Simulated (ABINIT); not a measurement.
HgS:

```xyz
2
Lattice="0.0000 2.9259 2.9259 2.9259 0.0000 2.9259 2.9259 2.9259 0.0000" Properties=species:S:1:pos:R:3 pbc="T T T"
Hg    0.0000    0.0000    0.0000
S     4.3888    4.3888    4.3888
```

Measurements of this composition are mostly on another form, of space group No. 152.

Program: ABINIT 10.8.3 (patched build). Alike in all runs: task band structure; potentials or basis JTH PAW PBE v2.0; no spin polarisation; cell as given; k mesh 8 × 8 × 8; cutoff (eV) 653; smearing fermi-dirac 0.05 eV.

Task: Order these runs on this cell by their pressure, lowest first.
A. level LDA
B. level revPBE
C. level BLYP
D. level PW91
E. level PBEsol

Result: A (-1.0 GPa), E (1.0 GPa), D (4.4 GPa), B (6.0 GPa), C (8.6 GPa).

Caveats: the PAW data sets were made with another functional, which shifts forces and pressure a little.

Runs at the PBE level aren't shown here.

Cost: 5 timed runs behind this (inputs of 2 atoms) took 3 to 3.6 min of wall time each (median 3.1 min), on one thread of Intel Xeon Platinum 8375C (Ice Lake). The hosts were shared with other jobs.
